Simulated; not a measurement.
# CuO (Tenorite) (C2/c): settings compared

One crystal, CuO (Tenorite), is run at these levels: PBE, PBE+D3(BJ), PBE+D4; tasks: single point, relaxation of cell and atoms.

Program: an electronic-structure code. These are calculated values, not measurements. Logs are shortened: lines on timing, memory, paths and dates and some standing lists are left out, and cuts for length are marked.

### 1 Starting point

It takes space group C2/c (No. 15, monoclinic). Conventional cell: a = 4.684 Å, b = 3.423 Å, c = 5.129 Å, α = 90.00°, β = 99.54°, γ = 90.00°. Cu (site symmetry -1) is surrounded by 4 O at 1.95 to 1.96 Å. O (site symmetry 2) is surrounded by 4 Cu at 1.95 to 1.96 Å.

### 2 Single point, PBE

File input.yaml:

```yaml
crystal:
  lattice:
    - [2.34185, -1.7113, 0.0]
    - [2.34185, 1.7113, 0.0]
    - [-0.8500274268, 0.0, 5.0578693947]
  atoms:
    - { symbol: Cu, position: [0.5, 0.0, 0.5] }
    - { symbol: Cu, position: [0.0, 0.5, 0.0] }
    - { symbol: O, position: [0.4184, 0.5816, 0.75] }
    - { symbol: O, position: [0.5816, 0.4184, 0.25] }
hamiltonian:
  xc: pbe
  pseudopotentials: { kind: paw }
kpoints:
  mp_grid: { grid: [10, 10, 5] }
scf:
  occupations: { method: gaussian, width: 0.03 }
output:
  forces: true
  stress: true
  eigenvalues: true
```

Potentials or basis: built-in PAW.

Command:

```
dft run input.yaml --threads 2 --pin off --max-ram 5632MiB --backend cpu --events-out ev --progress --plain --runs-dir out
```

Standard output:

```text
Warning: RAYON_NUM_THREADS=2 ignored (pool sized by the plan → 2); use --threads N
Engine: dft, x86_64-unknown-linux-gnu
Pseudopotentials: kind: paw
Pseudopotential: Cu, paw, valence charge 19, recommended cutoff 420 eV (normal), Cu.paw
Pseudopotential: O, paw, valence charge 6, recommended cutoff 420 eV (normal), O.paw
Functional definition: PBE
  parameter kappa = 0.804
  parameter beta = 0.06672455060314922
  exchange = pbe_x(kappa = kappa, mu = beta*pi^2/3)
  correlation = pbe_c(beta = beta)
Crystal: 4 atoms, lattice volume = 40.540 Å³
Basis set: ecut = 420 eV, 787 PW (Γ), exchange–correlation on 40×40×72 points (8 copies of the dense FFT grid, shifted against one another)
Bands: 30, of which v1, the nominal top of the filled ones, is band 25 counted from 1 (24 counted from 0)
Symmetry: 4 space group operations
Space group: C2/c (ITA 15), of the structure as read, at distance tolerance 3.4e-5 Å
k-points: 141 of 500
Non-local potential: Cu, projectors of the file, l = 0: 3, l = 1: 2, l = 2: 3, l = 3: 1
Non-local potential: O, projectors of the file, l = 0: 2, l = 1: 2, l = 2: 1
PAW form: soft (Blöchl's): semilocal exchange-correlation on the pseudo side does not see the compensation charge
PAW one-centre angular grid: Cu, 590 points (default); XC on 64 Gauss nodes
PAW one-centre angular grid: O, 110 points (default); XC on 64 Gauss nodes
Initial density: superposition of atomic densities (neutral atoms: chi_scale 0, normalization atom), corrected by the library's trained network
Initial wavefunctions: pseudopotential atomic-orbital guess
Functional: x = pbe(κ = 0.804, μ = 0.2195149727645171), c = pbe(β = 0.06672455060314922)
SCF iter   1: F=—  HF=-14382.351040 eV  |F-HF|=—  |Δ(HF+E_count)|=         —  Δρ=5.15e-3  dr2=2.62e-3  ethr=1.77e-3  ⟨swp⟩=5.7  Hψ=14957  notcnv=0
preconditioner: auto → Kerker (q_TF=auto, 2.825 Å⁻¹)  [metal: Δε(μ)=0.008 eV  Ē_g=11.246 eV  σ=0.030 eV  W_gap=0.14  n_scr=20 (ndim 8)  ℏωp=34.0 eV  f_vac=0.000  D(μ)=2.29/eV (n_scr^D=22)]
SCF iter   2: F=—  HF=-14382.350433 eV  |F-HF|=—  |Δ(HF+E_count)|=   6.06e-4  Δρ=2.51e-3  dr2=7.78e-4  ethr=5.25e-6  ⟨swp⟩=2.0  Hψ=7897  notcnv=0  defer=12
SCF iter   3: F=—  HF=-14382.350257 eV  |F-HF|=—  |Δ(HF+E_count)|=   1.77e-4  Δρ=3.89e-4  dr2=4.74e-5  ethr=1.56e-6  ⟨swp⟩=2.9  Hψ=6427  notcnv=0  defer=12
SCF iter   4: F=—  HF=-14382.350273 eV  |F-HF|=—  |Δ(HF+E_count)|=   1.65e-5  Δρ=1.42e-4  dr2=6.86e-6  ethr=9.48e-8  ⟨swp⟩=2.1  Hψ=6533  notcnv=0  defer=12
SCF iter   5: F=—  HF=-14382.350274 eV  |F-HF|=—  |Δ(HF+E_count)|=   1.03e-6  Δρ=7.02e-5  dr2=1.16e-6  ethr=1.37e-8  ⟨swp⟩=2.5  Hψ=6636  notcnv=0  defer=12
SCF iter   6: F=—  HF=-14382.350274 eV  |F-HF|=—  |Δ(HF+E_count)|=   4.44e-8  Δρ=3.63e-5  dr2=3.62e-7  ethr=2.33e-9  ⟨swp⟩=2.0  Hψ=7478  notcnv=0  defer=12
SCF iter   7: F=-14382.350274 eV  HF=-14382.350274 eV  |F-HF|=1.11e-8  |Δ(HF+E_count)|=   7.42e-8  Δρ=8.52e-6  dr2=2.74e-8  ethr=2.00e-10  ⟨swp⟩=5.2  Hψ=17056  notcnv=0
SCF 1 converged in 7 iterations: F = -14382.350274 eV  dr2 = 2.74e-8
SCF converged after 7 iterations
Free energy (F): -14382.350274 eV
Harris-Foulkes:  -14382.350274 eV  (|F-HF|=1.11e-8)
Internal energy: -14382.349121 eV  (E = F + TS)
E sigma→0 (E₀):  -14382.349698 eV
Entropy (-TS):   -0.001153 eV (-0.288 meV/atom)
Fermi energy:    12.248403 eV
--- Per-component energies (eV) ---
  E_band       = -854.286419
  E_kinetic    = 943.174758
  E_local      = -9663.217972  (includes V_loc(G=0)·N_el)
  E_nonlocal   = 879.141570
  E_hartree    = 4186.599529
  E_xc         = -323.943666
  E_vxc        = -415.866604  (∫ρ·V_xc dr)
  E_paw        = -3639.780976  (= ΣΔE_a)
  E_vpaw       = -970.708545  (= ΣTr[D̂ρ^β])
  E_aug_tail   = 0.005569  (compensation charges beyond the density's cutoff)
  E_ewald      = -6764.327933
  E_smearing   = -0.001153  (= −TS)
  E_closure    = -0.000000  (closes the sum)
  Σ components = -14382.350274   (vs F -14382.350274, Δ=0.00e0)
--- Forces (eV/Å), atoms counted from 1 ---
  atom   1  Cu    -0.00000000    -0.00000000     0.00000000
  atom   2  Cu     0.00000000     0.00000000     0.00000000
  atom   3  O      0.00000000    -0.26141538    -0.00000000
  atom   4  O      0.00000000     0.26141538     0.00000000
  max |Σ_I F_I| component: 1.26e-29 eV/Å
--- Stress (GPa, compression-positive) ---
        5.453801      -0.000000      -1.270587
       -0.000000       6.911782       0.000000
       -1.270590       0.000000       4.698472
  P = ⅓ Tr σ = 5.6880 GPa (56.880 kbar)
--- Band table (eV; the first three rows and the last of 141) ---
  k-point 0: bands = ["-100.3352", "-100.3346", "-57.8699", "-57.8697", "-57.8382", "-57.8295", "-57.4241", "-57.4235", "-7.7321", "-6.3954", "4.0444", "6.6589", "7.0572", "8.9309", "9.1072", "9.1149", "9.1798", "9.2716", "9.5456", "9.6353", "9.8693", "10.0360", "10.0953", "10.5896", "12.4589", "13.1958", "13.9431", "18.2476", "20.3783", "25.5750"]
  k-point 1: bands = ["-100.3352", "-100.3347", "-57.8699", "-57.8697", "-57.8374", "-57.8304", "-57.4240", "-57.4236", "-7.6243", "-6.5489", "4.4248", "6.7401", "7.0871", "8.3178", "8.5874", "8.6477", "9.2916", "9.4773", "9.7343", "9.7490", "9.9678", "10.1565", "10.3384", "10.4848", "12.4273", "13.0402", "14.4764", "17.6934", "21.2135", "25.6164"]
  k-point 2: bands = ["-100.3350", "-100.3348", "-57.8698", "-57.8697", "-57.8352", "-57.8326", "-57.4239", "-57.4237", "-7.3261", "-6.9189", "5.4519", "6.8416", "6.9460", "7.1362", "8.2110", "8.2703", "9.4503", "9.5435", "9.8129", "9.8807", "9.9390", "10.1522", "10.6086", "10.7213", "12.3981", "12.6699", "15.5810", "16.7066", "22.9210", "24.8661"]
  k-point 140: bands = ["-100.3336", "-100.3335", "-57.8831", "-57.8819", "-57.8343", "-57.8325", "-57.4326", "-57.4317", "-6.3280", "-6.2171", "5.3731", "5.8829", "6.5760", "6.6608", "7.0366", "7.4255", "9.4065", "9.6975", "9.9888", "10.0085", "10.5132", "10.5246", "10.9112", "11.0054", "11.5647", "12.2135", "16.8653", "18.0358", "20.8826", "21.5766"]
```

It took 9.5 s on 2 threads of Intel Xeon at 2.50GHz (Skylake/Cascade Lake), shared host; peak memory 0.43 GiB.

Results:

```yaml
Free_energy: -14382.3503 eV
Pressure: 5.7 GPa
Largest_force: 0.261 eV/Å
Band_gap_on_the_k_mesh: none (metal or under the smearing width)
```

Forces on the atoms (eV/Å):
```
Cu   0.000  0.000  0.000
Cu   0.000  0.000  0.000
O    0.000 -0.261  0.000
O    0.000  0.261  0.000
```

Levels at points of the mesh, in eV from the Fermi level:
```tsv
k point	band 22	band 23	band 24	band 25	band 26	band 27	band 28	band 29
(0.00, 0.00, 0.00)	-2.21	-2.15	-1.66	0.21	0.95	1.69	6.00	8.13
(0.00, -0.50, 0.00)	-1.60	-1.51	-1.40	0.01	0.26	4.83	6.27	6.92
(-0.50, -0.50, 0.00)	-2.12	-1.65	-1.21	-0.66	1.07	3.31	7.07	8.46
```

Caveat: the pressure holds a Pulay correction of +0.7 GPa for the finite cutoff; the run has no spin polarisation; semilocal functionals often make such compounds metallic where correlation or magnetic order opens a gap, which also shifts bond lengths.

### 3 Single point, PBE

Edit input.yaml of step 2 so:

```diff
@@ -16,3 +16,3 @@
 scf:
-  occupations: { method: gaussian, width: 0.03 }
+  occupations: { method: gaussian, width: 0.028 }
 output:
```

Potentials or basis: built-in PAW.

Command:

```
dft run input.yaml --threads 2 --pin off --max-ram 5632MiB --backend cpu --events-out ev --progress --plain --runs-dir out
```

Standard output:

```text
Warning: RAYON_NUM_THREADS=2 ignored (pool sized by the plan → 2); use --threads N
[... 9 set-up lines as earlier in the session ...]
Crystal: 4 atoms, lattice volume = 40.540 Å³
Basis set: ecut = 420 eV, 787 PW (Γ), exchange–correlation on 40×40×72 points (8 copies of the dense FFT grid, shifted against one another)
Bands: 30, of which v1, the nominal top of the filled ones, is band 25 counted from 1 (24 counted from 0)
[... 2 set-up lines as earlier in the session ...]
k-points: 141 of 500
[... 1 set-up line as earlier in the session ...]
[... 18 lines left out ...]
Free energy (F): -14382.350200 eV
Harris-Foulkes:  -14382.350200 eV  (|F-HF|=1.11e-8)
Internal energy: -14382.349197 eV  (E = F + TS)
E sigma→0 (E₀):  -14382.349698 eV
Entropy (-TS):   -0.001003 eV (-0.251 meV/atom)
Fermi energy:    12.248493 eV
--- Per-component energies (eV) ---
  E_band       = -854.286868
  E_kinetic    = 943.174658
  E_local      = -9663.217260  (includes V_loc(G=0)·N_el)
  E_nonlocal   = 879.141190
  E_hartree    = 4186.598960
  E_xc         = -323.943668
  E_vxc        = -415.866608  (∫ρ·V_xc dr)
  E_paw        = -3639.780713  (= ΣΔE_a)
  E_vpaw       = -970.708080  (= ΣTr[D̂ρ^β])
  E_aug_tail   = 0.005569  (compensation charges beyond the density's cutoff)
  E_ewald      = -6764.327933
  E_smearing   = -0.001003  (= −TS)
  E_closure    = -0.000000  (closes the sum)
  Σ components = -14382.350200   (vs F -14382.350200, Δ=0.00e0)
--- Forces (eV/Å), atoms counted from 1 ---
  atom   1  Cu     0.00000000     0.00000000     0.00000000
  atom   2  Cu     0.00000000     0.00000000     0.00000000
  atom   3  O      0.00000000    -0.26143612    -0.00000000
  atom   4  O      0.00000000     0.26143612     0.00000000
  max |Σ_I F_I| component: 2.52e-29 eV/Å
--- Stress (GPa, compression-positive) ---
        5.455256      -0.000000      -1.273986
       -0.000000       6.909977       0.000000
       -1.273989       0.000000       4.696801
  P = ⅓ Tr σ = 5.6873 GPa (56.873 kbar)
--- Band table (eV; the first three rows and the last of 141) ---
  k-point 0: bands = ["-100.3352", "-100.3346", "-57.8700", "-57.8698", "-57.8381", "-57.8295", "-57.4241", "-57.4236", "-7.7321", "-6.3954", "4.0444", "6.6589", "7.0571", "8.9309", "9.1072", "9.1149", "9.1798", "9.2717", "9.5456", "9.6353", "9.8693", "10.0360", "10.0952", "10.5896", "12.4589", "13.1958", "13.9431", "18.2476", "20.3783", "25.5750"]
  k-point 1: bands = ["-100.3352", "-100.3347", "-57.8699", "-57.8698", "-57.8373", "-57.8303", "-57.4240", "-57.4236", "-7.6243", "-6.5489", "4.4248", "6.7401", "7.0871", "8.3179", "8.5874", "8.6476", "9.2916", "9.4773", "9.7343", "9.7490", "9.9677", "10.1565", "10.3384", "10.4847", "12.4273", "13.0402", "14.4764", "17.6934", "21.2135", "25.6164"]
  k-point 2: bands = ["-100.3350", "-100.3348", "-57.8698", "-57.8698", "-57.8352", "-57.8325", "-57.4239", "-57.4237", "-7.3261", "-6.9189", "5.4520", "6.8417", "6.9460", "7.1361", "8.2110", "8.2703", "9.4502", "9.5435", "9.8129", "9.8807", "9.9390", "10.1522", "10.6086", "10.7213", "12.3981", "12.6699", "15.5810", "16.7066", "22.9210", "24.8661"]
  k-point 140: bands = ["-100.3336", "-100.3335", "-57.8832", "-57.8819", "-57.8343", "-57.8324", "-57.4326", "-57.4318", "-6.3280", "-6.2171", "5.3731", "5.8829", "6.5761", "6.6608", "7.0366", "7.4255", "9.4065", "9.6975", "9.9888", "10.0085", "10.5132", "10.5246", "10.9112", "11.0054", "11.5647", "12.2135", "16.8653", "18.0358", "20.8826", "21.5766"]
```

Wall time 8.2 s (2 threads of Intel Xeon at 2.50GHz (Skylake/Cascade Lake), shared host); peak memory 0.43 GiB.

Results:

```
Free energy            : -14382.3502 eV
Pressure               : 5.7 GPa
Largest force          : 0.261 eV/Å
Band gap on the k mesh : none (metal or under the smearing width)
```

Forces in eV/Å, atoms in the order of the input:
```
Cu   0.000  0.000  0.000
Cu   0.000  0.000  0.000
O    0.000 -0.261  0.000
O    0.000  0.261  0.000
```

Caveat: the pressure holds a Pulay correction of +0.7 GPa for the finite cutoff; the run has no spin polarisation; semilocal functionals often make such compounds metallic where correlation or magnetic order opens a gap, which also shifts bond lengths. With open d or f shells a metallic result of PBE can be an artefact of self-interaction; +U or a hybrid may open a gap.

### 4 Relaxation of cell and atoms, PBE+D3(BJ)

Edit input.yaml of step 3 so:

```diff
@@ -13,2 +13,3 @@
   pseudopotentials: { kind: paw }
+  dispersion: d3bj
 kpoints:
@@ -16,3 +17,3 @@
 scf:
-  occupations: { method: gaussian, width: 0.028 }
+  occupations: { method: fermi_dirac, width: 0.05 }
 output:
@@ -20,2 +21,9 @@
   stress: true
-  eigenvalues: true
+  write_density: true
+  write_potential: true
+  elf: true
+  volumetric_format: npy
+relax:
+  f_tol: 0.01
+  max_steps: 40
+  cell: { stress_tol: 0.05 }
```

Command:

```
dft run input.yaml --threads 2 --pin off --max-ram 5632MiB --backend cpu --events-out ev --progress --plain --runs-dir out
```

Wall time 3.2 min (2 threads of Intel Xeon at 2.50GHz (Skylake/Cascade Lake), shared host); peak memory 0.48 GiB.

Results (log left out):

```
Free energy                            : -14383.6112 eV
Relaxed volume                         : 10.90 Å³/atom
Relaxed cell                           : a = 2.912 Å, b = 2.912 Å, c = 5.141 Å, α = 90.01°, β = 90.01°, γ = 89.65°
Space group after relaxing (to 0.05 Å) : P4_2/mmc (No. 131)
Energy gained by relaxing              : 30.2 meV/atom
Ionic steps                            : 22
Pressure after relaxing                : 0.0 GPa
Band gap on the k mesh                 : none (metal or under the smearing width)
```

Step by step:
```tsv
step	energy change (eV)	largest force (eV/Å)	volume (Å³)
1	0.0000	0.2638	40.54
2	-0.0163	0.2335	41.10
3	-0.0451	0.0570	41.81
4	-0.0498	0.0130	42.68
5	-0.0578	0.0008	42.48
6	-0.0577	0.0006	42.53
7	-0.0871	0.0011	42.53
8	-0.0991	0.0104	42.95
9	-0.1010	0.0366	43.49
10	-0.1026	0.0013	43.33
11	-0.1025	0.0003	43.34
12	-0.1139	0.0019	43.34
13	-0.1172	0.0017	43.50
14	-0.1174	0.0002	43.55
15	-0.1174	0.0004	43.54
16	-0.1174	0.0000	43.55
17	-0.1199	0.0005	43.55
18	-0.1204	0.0003	43.58
19	-0.1204	0.0000	43.59
20	-0.1209	0.0001	43.59
21	-0.1210	0.0005	43.59
22	-0.1210	0.0005	43.59
```

Final structure:
```cif
data_structure
_symmetry_space_group_name_H-M 'P 1'
_symmetry_Int_Tables_number 1
_cell_length_a 2.9118
_cell_length_b 2.9118
_cell_length_c 5.1415
_cell_angle_alpha 90.012
_cell_angle_beta 90.012
_cell_angle_gamma 89.653
_cell_volume 43.59
loop_
_atom_site_label
_atom_site_type_symbol
_atom_site_fract_x
_atom_site_fract_y
_atom_site_fract_z
_atom_site_occupancy
Cu1 Cu 0.50000 0.00000 0.50000 1
Cu2 Cu 0.00000 0.50000 0.00000 1
O1 O 0.49994 0.50006 0.75000 1
O2 O 0.50006 0.49994 0.25000 1
```

Levels at points of the mesh, in eV from the Fermi level:
```csv
k point,band 21,band 22,band 23,band 24,band 25,band 26,band 27,band 28,band 29,band 30
"(0.00, 0.00, 0.00)",-2.42,-2.40,-2.31,-1.96,0.69,0.70,1.44,6.10,7.32,13.36
"(0.00, -0.50, 0.00)",-2.29,-1.92,-1.58,-1.52,0.24,0.48,3.60,5.91,6.51,10.99
"(-0.50, -0.50, 0.00)",-2.37,-2.37,-1.59,-1.19,-1.19,1.16,2.07,7.12,9.85,9.96
```

Caveat: the plane-wave basis is chosen anew once the cell has moved, so the energies of steps on either side of that aren't comparable; the pressure holds a Pulay correction of +0.7 GPa for the finite cutoff; the run has no spin polarisation; semilocal functionals often make such compounds metallic where correlation or magnetic order opens a gap, which also shifts bond lengths; pairwise dispersion overbinds metals, which lowers pressure and volume.

(Part 1 of 2 ends here.)
